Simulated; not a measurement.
Hg3Te2Br2: pressure against volume

A database entry relaxed whole under r2SCAN (I2_13):

```
Hg Te Br
1.0
    -4.86314    4.86314    4.86314
     4.86314   -4.86314    4.86314
     4.86314    4.86314   -4.86314
Hg Te Br
6 4 4
Direct
  0.25000 0.55670 0.30670
  0.75000 0.94330 0.19330
  0.30670 0.25000 0.55670
  0.19330 0.75000 0.94330
  0.55670 0.30670 0.25000
  0.94330 0.19330 0.75000
  0.55022 0.55022 0.55022
  0.50000 0.00000 0.94978
  0.94978 0.50000 0.00000
  0.00000 0.94978 0.50000
  0.02862 0.02862 0.02862
  0.50000 0.00000 0.47138
  0.47138 0.50000 0.00000
  0.00000 0.47138 0.50000
```

The cell was scaled uniformly, its shape held, and the atoms relaxed at each volume with plane-wave PAW DFT (r2SCAN, 500 eV, 4×4×4 Γ-centred mesh, fermi-dirac occupations of width 0.020 eV; no spin, no spin-orbit coupling). One row is withheld.

| volume (Å³/atom) | energy over the lowest (meV/atom) | pressure (GPa) |
| --- | --- | --- |
| 30.889 | 8.4 | 1.43 |
| 31.547 | 3.6 | 0.91 |
| 32.204 | ? | ? |
| 32.861 | 0.0 | 0.01 |
| 33.518 | 0.8 | -0.39 |
| 34.176 | 3.1 | -0.72 |
| 34.833 | 6.7 | -1.04 |

Question: Fit the pressures of the other rows to the third-order Birch-Murnaghan form.

Answer: With f = [(V₀/V)^(2/3) − 1]/2 and P = 3B₀f(1 + 2f)^(5/2)[1 + 3(B₀′ − 4)f/2], least squares gives V₀ = 32.87 Å³ an atom, B₀ = 20.3 GPa and B₀′ = 4.2; the rows miss the fit by 0.01 GPa. The slope of the energies differs from these pressures by less than 0.05 GPa.

Question: What does the withheld row hold?

Answer: The fit gives 0.43 GPa at 32.204 Å³; the run gave 0.44 GPa and 0.9 meV an atom.

Caveats: the shape of the cell was held; 0 K, fixed nuclei; the symmetry was kept, and this need not be the phase that is stable at 0 K; one mesh for all volumes; the relaxed cell lies far from the entry, by an error of the functional or of the entry; pressure is positive in compression.

Run times: 8 timed runs behind this (inputs of 14 atoms) took 2 to 3.5 min of wall time each (median 2.7 min), on 4 threads of Intel Xeon Platinum 8488C (Sapphire Rapids). Launch command: `dft run input.yaml --threads 4 --pin off --max-ram 10240MiB --backend cpu --events-out ev --progress --plain --runs-dir out`. The hosts were shared with other jobs. The program was a development build.
